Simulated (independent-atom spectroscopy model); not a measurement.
## Na₃BS₃: microprobe k-ratios

Material: Na₃BS₃, density 1.998 g/cm³ (from a cell in the Crystallography Open Database). k-ratios are calculated against notional pure-element standards by Monte Carlo with 8000 tracks; absorption is included, secondary fluorescence is not, and H to Be give no line. Absorption of lines under 1 keV comes from tables that are poor there, so their k-ratios are uncertain by tens of per cent; lines near an edge of the matrix are ill-defined too.

Beam 10 keV at normal incidence, take-off angle 40°.

```
 line  mass share (%)  k-ratio  k / mass fraction  escaping fraction  mean depth (nm)
Na Kα            39.2    0.350               0.89               0.81              460
 B Kα             6.1  0.00568               0.09               0.04              510
 S Kα            54.7    0.518               0.95               0.93              410
```

Run: 0.54 s of CPU time on 1 thread of Intel(R) Xeon(R) Processor @ 2.60GHz (shared host), peak memory 0.87 GiB. The time includes the standards where they had not yet been cached.
